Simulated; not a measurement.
Runs of the program on BaFeO3. The structure is cubic, space group Pm-3m (No. 221). The conventional cell has a = 4.020 Å, b = 4.020 Å, c = 4.020 Å, α = 90.00°, β = 90.00°, γ = 90.00°. Around Ba (site symmetry m-3m) lie 12 O at 2.84 Å. Fe (site symmetry m-3m) is surrounded by 6 O at 2.01 Å. O (site symmetry 4/mmm) is surrounded by 2 Fe at 2.01 Å.

```tsv
task	level	spin	U	cell	k mesh	smearing	hubbard projectors	double counting	gap on the mesh (eV)	pressure (GPa)	moment (μB)	relaxed volume (Å³/atom)
relaxation of cell and atoms	PBEsol+D3(BJ)	collinear, ferromagnetic start	-	relaxed	7 × 7 × 7	fermi-dirac 0.05 eV	-	-	-	0.0	3.57	11.55
relaxation of cell and atoms	PBE+D4	collinear, ferromagnetic start	-	relaxed	7 × 7 × 7	fermi-dirac 0.05 eV	-	-	none	0.0	3.81	12.17
relaxation of cell and atoms	PBEsol+D4	collinear, ferromagnetic start	-	relaxed	7 × 7 × 7	fermi-dirac 0.05 eV	-	-	-	0.0	3.69	(a)
single point	RPBE	collinear, ferromagnetic start	-	as given	7 × 7 × 7	gaussian 0.05 eV	-	-	none	-1.5	3.88	-
density of states	PBEsol+U	non-collinear, random start, SOC	Fe d U = 3 eV	as given	5 × 5 × 5	gaussian 0.05 eV	ortho-atomic (the default)	fll (the default)	none	-8.8	-	-
single point	PBE+D3(BJ)+U	non-collinear, program default start, SOC	Fe d U = 8 eV	as given	5 × 5 × 5	gaussian 0.05 eV	ortho-atomic (the default)	fll (the default)	none	-9.7	-	-
single point	LDA	collinear, ferromagnetic start	-	as given	7 × 7 × 7	gaussian 0.02 eV	-	-	none	-17.2	(b)	-
```

Alike in all rows: potentials or basis built-in PAW; cutoff (eV) 420.

Q: Fill in the values left out.

A: (a) 11.67; (b) 3.85.

Caveats: a cell with one magnetic atom can't hold antiferromagnetic order, which such compounds often take (some runs); the PAW data sets come from PBE, with cores solved anew for the run's functional, which leaves a small shift of forces and pressure (some runs); the plane-wave basis is chosen anew once the cell has moved, so the energies of steps on either side of that aren't comparable (some runs); semilocal functionals often make such compounds metallic where correlation or magnetic order opens a gap, which also shifts bond lengths (some runs); pairwise dispersion overbinds metals, which lowers pressure and volume (some runs); moments are unreliable in this version under spin-orbit coupling with a hybrid or U, so they aren't listed (some runs); the magnetic or orbital state may not be the lowest (some runs).

A k mesh can miss the band edges, and rows without SOC leave out spin-orbit coupling on Ba.

A gap of «none» marks a metal or a gap under the smearing width.

Time and hardware: 7 timed runs behind this (inputs of 5 atoms) took 2.6 s to 2 min of wall time each (median 8.4 s), on 2 threads of AMD EPYC 9R45 (Zen 5) or Intel Xeon Platinum 8488C (Sapphire Rapids). Among them: LDA single point, 2.6 s; RPBE single point, 3.4 s; PBEsol+D3(BJ) cell relaxation, 7.6 s; PBE+D4 cell relaxation, 8.4 s; PBEsol+D4 cell relaxation, 8.8 s; PBE+D3(BJ)+U single point with spin-orbit coupling, 11 s. Launch command: `dft run input.yaml --threads 2 --pin off --max-ram 5632MiB --backend cpu --events-out ev --progress --plain --runs-dir out`. The times give a sense of scale, and aren't a controlled comparison. The hosts were shared, and the program was a development build.
